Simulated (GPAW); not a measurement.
Runs of GPAW 26.7.0 on BaO2. Symmetry: I4/mmm, No. 139, tetragonal system. The conventional cell has a = 3.802 Å, b = 3.802 Å, c = 6.779 Å, α = 90.00°, β = 90.00°, γ = 90.00°. Around Ba (site symmetry 4/mmm) lie 10 O at 2.65 to 2.79 Å. O (site symmetry 4mm) is surrounded by 1 O at 1.48 Å. 

```csv
task,level,potentials or basis,k mesh,cutoff (eV),smearing,maxiter,band path,band points,response ecut,response k mesh,gap on the mesh (eV),pressure (GPa),largest force (eV/Å)
single point,PBEsol,"PAW data sets generated in the run's folder for this functional, pw",10 × 10 × 10,800,fermi-dirac 0.05 eV,150,-,-,-,-,2.03,-0.5,0.22
band structure,LDA,"the program's PAW data sets (release 1.2.1) made for this functional, pw",7 × 7 × 7,800,fermi-dirac 0.05 eV,150,"GXYSGZS1NPY1Z,XP",60,-,-,2.04,(b),0.50
dielectric tensor,PBEsol,"PAW data sets generated in the run's folder for this functional, pw",8 × 8 × 8,600,fermi-dirac 0.001 eV,150,-,-,80 eV,15 × 15 × 15,2.03,-,-
band structure,PBEsol,"PAW data sets generated in the run's folder for this functional, pw",7 × 7 × 7,800,fermi-dirac 0.05 eV,150,"GXYSGZS1NPY1Z,XP",60,-,-,2.10,-0.5,0.22
single point,PBEsol,"PAW data sets generated in the run's folder for this functional, pw",8 × 8 × 8,600,fermi-dirac 0.05 eV,120,-,-,-,-,2.03,(a),0.16
```

Alike in all rows: no spin polarisation; cell as given.

**Question.** Estimate the missing entries.

**Answer.** (a) -4.1; (b) -3.9.

Caveats: spin-orbit coupling is left out, which moves the levels of the heavy elements; the long-wavelength limit can be off by a per cent or two (some runs); an odd mesh through Γ misses points on the zone boundary, where band edges often lie (some runs); the cutoff is short for stress and forces, so pressures can be off by a GPa or more (some runs).

A k mesh can miss the band edges, and the runs leave out spin-orbit coupling on Ba.

Time and hardware: 5 timed runs behind this (inputs of 3 atoms) needed 38 s to 15 min of wall time each (median 48 s), on one thread of AMD EPYC 7R43 (Zen 3) or AMD EPYC 9R45 (Zen 5). Of these: LDA band structure, 38 s; PBEsol band structure, 41 s; PBEsol single point (2 runs), 48 to 56 s each. Each time covers all that its run computed. The hosts were shared, so the times are rough.
